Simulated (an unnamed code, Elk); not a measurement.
**unnamed-code LAPW against Elk on YTl**

```yaml
crystal:
  lattice:
    - [3.77760, 0.00000, 0.00000]
    - [0.00000, 3.77760, 0.00000]
    - [0.00000, 0.00000, 3.77760]
  atoms:
    - { symbol: Y, position: [0.50000, 0.50000, 0.50000] }
    - { symbol: Tl, position: [0.00000, 0.00000, 0.00000] }
```

Atom numbers follow the list: Y1, Tl2.

Structure from Materials Project entry mp-11575 (possibly hypothetical), not relaxed further.

No spin–orbit coupling, which matters for the heavy atoms here.

Levels of theory: DFT, PBE, all-electron LAPW, scalar-relativistic (unnamed code); DFT, PBE, all-electron APW+lo, Dirac cores, scalar-relativistic bands (Elk 11.2.3 with local patches).

For LAPW: a Γ-centred 11×11×11 k mesh, Fermi–Dirac smearing of 0.08 eV, basis error target 0.5 meV/atom, no spin polarisation. Elk uses a Γ-centred 9×9×9 k mesh, Fermi–Dirac smearing of 0.0816 eV, R·Kmax = 8 on the mean sphere radius, lmax = 10.

Levels are in eV from the Fermi level of each run, named by the unnamed code's filling and matched by band index.

```json
{"quantity": "third level below zero at R (0.500, 0.500, 0.500)", "unnamed code": "-2.470", "Elk": "-2.452", "difference": "+0.018"}
{"quantity": "lowest empty level at R (0.500, 0.500, 0.500)", "unnamed code": "4.113", "Elk": "4.133", "difference": "+0.020"}
{"quantity": "third level below zero at Γ (0.000, 0.000, 0.000)", "unnamed code": "-8.941", "Elk": "-8.920", "difference": "+0.021"}
{"quantity": "highest filled level at Γ (0.000, 0.000, 0.000)", "unnamed code": "-0.150", "Elk": "-0.142", "difference": "+0.008"}
{"quantity": "lowest empty level at Γ (0.000, 0.000, 0.000)", "unnamed code": "3.018", "Elk": "3.055", "difference": "+0.037"}
{"quantity": "third level below zero at M (0.500, 0.500, 0.000)", "unnamed code": "-1.471", "Elk": "-1.449", "difference": "+0.022"}
{"quantity": "highest filled level at M (0.500, 0.500, 0.000)", "unnamed code": "-0.138", "Elk": "-0.126", "difference": "+0.012"}
{"quantity": "lowest empty level at M (0.500, 0.500, 0.000)", "unnamed code": "2.303", "Elk": "2.323", "difference": "+0.020"}
{"quantity": "third empty level at M (0.500, 0.500, 0.000)", "unnamed code": "4.030", "Elk": "4.055", "difference": "+0.025"}
```

(1) How closely do the listed levels (all under 8 eV) agree, and where least?

Results:

(1) On average within 21 meV; the largest difference is 37 meV, for the lowest empty level at Γ (0.000, 0.000, 0.000). Mesh, smearing or basis can differ between the runs, so the differences give a measure of numerical error and don't rank the programs.

Wall-clock with 2 atoms in the input: unnamed code, 31 s, on one thread (processor not recorded). Time covers all that its run computed. The unnamed code was a development build.
